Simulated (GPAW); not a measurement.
Runs of GPAW 26.7.0 on PbF2 (Fluorocronite). Symmetry: Fm-3m, No. 225, cubic system. Conventional cell: a = 5.927 Å, b = 5.927 Å, c = 5.927 Å, α = 90.00°, β = 90.00°, γ = 90.00°. Pb (site symmetry m-3m) has 8 F at 2.57 Å as nearest neighbours. Around F (site symmetry -43m) lie 4 Pb at 2.57 Å. 

| task | level | potentials or basis | k mesh | cutoff (eV) | smearing | response ecut | frequency | extrapolate | qp bands | integrate gamma | mesh quality | gap on the mesh (eV) | pressure (GPa) |
| --- | --- | --- | --- | --- | --- | --- | --- | --- | --- | --- | --- | --- | --- |
| band structure | r2SCAN | GPAW PAW data sets (gpaw-data 1.2.1), pw | 8 × 8 × 8 | 800 | fermi-dirac 0.05 eV | - | - | - | - | - | not flagged | (a) | -1.8 |
| single point | LDA | the program's PAW data sets (release 1.2.1) made for this functional, pw | 6 × 6 × 6 | 600 | fermi-dirac 0.05 eV | - | - | - | - | - | not flagged | 4.21 | -4.9 |
| dielectric tensor | LDA | the program's PAW data sets (release 1.2.1) made for this functional, pw | 6 × 6 × 6 | 600 | fermi-dirac 0.001 eV | 80 eV | - | - | - | - | not flagged | 4.21 | - |
| single point | PBE | GPAW PAW data sets (gpaw-data 1.2.1), pw | 6 × 6 × 6 | 600 | fermi-dirac 0.05 eV | - | - | - | - | - | not flagged | 4.37 | (b) |

Alike in all rows: no spin polarisation; cell as given.

Q: Fill in the values left out.

A: (a) 4.86; (b) 2.4.

Caveats: spin-orbit coupling is left out, which as a rule narrows the gap of such compounds by several tenths of an eV; the cutoff is short for stress and forces, so pressures can be off by a GPa or more (some runs); the PAW data sets were made with another functional, which shifts forces and pressure a little (some runs); the long-wavelength limit can be off by a per cent or two (some runs).

A k mesh can miss the band edges, and the runs leave out spin-orbit coupling on Pb.

Run times: 4 timed runs behind this (inputs of 3 atoms) needed 7.5 s to 7.7 min of wall time each, on one thread of Arm Neoverse V1 or Intel Xeon 6975P-C (Granite Rapids). Among them: LDA single point, 7.5 s; PBE single point, 14 s; r2SCAN band structure, 3.7 min. The times give a sense of scale, and aren't a controlled comparison. The hosts were shared with other jobs, which can slow a run.
